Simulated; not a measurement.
TiNi: the effect of functional

Crystal: TiNi.

```xyz
2
Lattice="2.7718 0.0000 0.0000 0.0000 2.7718 0.0000 0.0000 0.0000 3.6285" Properties=species:S:1:pos:R:3 pbc="T T T"
Ni    0.0000    0.0000    0.0000
Ti    1.3859    1.3859    1.8143
```

The cell comes from a database or a generator and needn't be the stable form of this composition.

The cell isn't the ideal one: volume scaled by 1.04.

Alike in all runs:

- Program: an electronic-structure code
- Task: single point
- Potentials or basis: all-electron LAPW, scalar-relativistic
- Cutoff: 261 eV (chosen from the basis error)
- Basis error allowed: 0.001 eV/atom
- k mesh: 10 × 10 × 8
- Occupations: fermi-dirac, width 0.05 eV
- Spin: collinear spin, ferromagnetic start
- Starting moments: [1.0, 1.0] μB

```tsv
functional	pressure (GPa)	moment (μB)
LDA	-16.7	0.00
PBEsol	-11.5	0.00
r2SCAN	?	?
```

Q: What does the run with functional r2SCAN give?

A: Pressure -8.1 GPa; moment 0.65 μB.

Caveats: the starting moments weren't kept (some runs).

Wall-clock times with 2 atoms in the input: LDA single point, 25 s; PBEsol single point, 30 s; r2SCAN single point, 45 s. They ran on 2 threads of Arm Neoverse V2. Each time covers all that its run computed. The hosts were shared with other jobs. The program was a development build.
